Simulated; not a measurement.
Choice of functional: InHg

```
CELL_PARAMETERS angstrom
1.78600 1.03115 4.38933
-1.78600 1.03115 4.38933
0.00000 -2.06230 4.38933
ATOMIC_POSITIONS crystal
In 0.50000 0.50000 0.50000
Hg 0.00000 0.00000 0.00000
```

Atoms are numbered in the order listed.

The cell is COD entry 2106113, as deposited and not checked against the literature; nothing was relaxed.

No spin–orbit coupling, which matters for the heavy atoms here.

One fixed cell is solved with several functionals by PAW with the default files, scalar-relativistically. A positive pressure means that the functional wants a larger cell.

The PAW files were made with PBE; their cores are remade for each functional.

The runs use a Γ-centred 11×11×11 k mesh, Fermi–Dirac smearing of 0.05 eV, cutoff 420 eV, no spin polarisation.

Cutoffs: PBE 420 eV, LDA 420 eV, PBEsol 420 eV, r²SCAN 500 eV.

```json
{"setting": "PBE", "P (GPa)": "4.59", "lowest level at Γ above −25 eV, from the valence-band top or, without a gap, the Fermi level (eV)": "-14.73"}
{"setting": "LDA", "P (GPa)": "?", "lowest level at Γ above −25 eV, from the valence-band top or, without a gap, the Fermi level (eV)": "-14.58"}
{"setting": "PBEsol", "P (GPa)": "0.52", "lowest level at Γ above −25 eV, from the valence-band top or, without a gap, the Fermi level (eV)": "-14.61"}
{"setting": "r²SCAN", "P (GPa)": "?", "lowest level at Γ above −25 eV, from the valence-band top or, without a gap, the Fermi level (eV)": "-15.39"}
```

Task: What belongs in the row "LDA", column "P (GPa)"?

Result: -1.56.

Task: Fill in "P (GPa)" for the row "r²SCAN".

Result: 2.25.

Timing: 4 timed runs behind this (inputs of 2 atoms) needed 9.8 to 22 s of wall time each, on one thread of Arm Neoverse V1 (where recorded). Some hosts were shared with other jobs. The program was a development build.
